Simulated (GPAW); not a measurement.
C in GPAW: the effect of exact-exchange share

Slab: C, a slab with vacuum.

```
C
1.0
     2.45617    0.00000    0.00000
    -1.22809    2.12711    0.00000
     0.00000    0.00000    8.52380
C
2
Direct
  0.66667 0.33333 0.00000
  0.33333 0.66667 0.00000
```

Alike in all runs:

* Program: GPAW 26.7.0
* Task: single point
* Potentials or basis: GPAW PAW data sets (gpaw-data 1.2.1)
* Cutoff: 600 eV
* Basis: pw
* k mesh: 4 × 4 × 1
* Occupations: fermi-dirac, width 0.05 eV
* Spin: no spin polarisation

**Question.** One run gave: gap on the mesh 5.79 eV. Which exact-exchange share did it use?
A. 0.2
B. 0.5
C. 0.25
D. 0.35
E. 0.1

**Answer.** C.

```tsv
exact-exchange share	functional	gap on the mesh (eV)
0.1	PBEh(alpha)	4.76
0.2	PBEh(alpha)	5.44
0.25	PBE0	5.79
0.35	PBEh(alpha)	6.47
0.5	PBEh(alpha)	7.49
```

Caveats: all runs use coarse meshes.

A k mesh can miss the band edges.

Wall-clock times with 2 atoms in the input: PBE0 single point, 16 s; PBEh(alpha) single point (4 runs), 15 to 19 s each. They ran on 4 MPI ranks of Arm Neoverse V2. This isn't a like-for-like benchmark. The hosts were shared with other jobs.
